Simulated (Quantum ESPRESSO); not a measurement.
Here is a Quantum ESPRESSO 7.5 calculation.

The input pw.in:

```
&CONTROL
  calculation = 'scf'
  prefix = 'pwscf'
  outdir = './tmp'
  pseudo_dir = './pseudo'
  tprnfor = .true.
  tstress = .true.
  disk_io = 'nowf'
/
&SYSTEM
  ibrav = 0
  nat = 2
  ntyp = 2
  ecutwfc = 75
  nbnd = 14
  occupations = 'smearing'
  smearing = 'fd'
  degauss = 0.00367493
/
&ELECTRONS
  conv_thr = 4d-10
  electron_maxstep = 120
  mixing_beta = 0.5
/
ATOMIC_SPECIES
As    74.9216 As_ONCV_PBE-1.2.upf
Al    26.9815 Al_ONCV_PBE-1.2.upf
CELL_PARAMETERS angstrom
   0.0000000000    2.8304000000    2.8304000000
   2.8304000000    0.0000000000    2.8304000000
   2.8304000000    2.8304000000    0.0000000000
ATOMIC_POSITIONS crystal
As     0.7500000000    0.7500000000    0.7500000000
Al     0.0000000000    0.0000000000    0.0000000000
K_POINTS automatic
6 6 6 0 0 0
```

Potentials or basis: SG15 PBE 1.2.

The run is started by

```bash
$ OMP_NUM_THREADS=1 mpirun -n 4 pw.x -nk 4 -in pw.in > pw.out
```

What does it give for the band gap on the k mesh?

1.42 eV, indirect (least direct gap 2.03 eV).

What does it give for the pressure?

2.6 GPa.

A k mesh can miss the band edges. A hybrid or GW would open this gap; PBE tends to underestimate it.

Run time: a run of the PBE single point behind this (2 atoms in its input) needed 4.5 s of wall time on 4 MPI ranks of Arm Neoverse V2. The host was shared, so the time is rough.
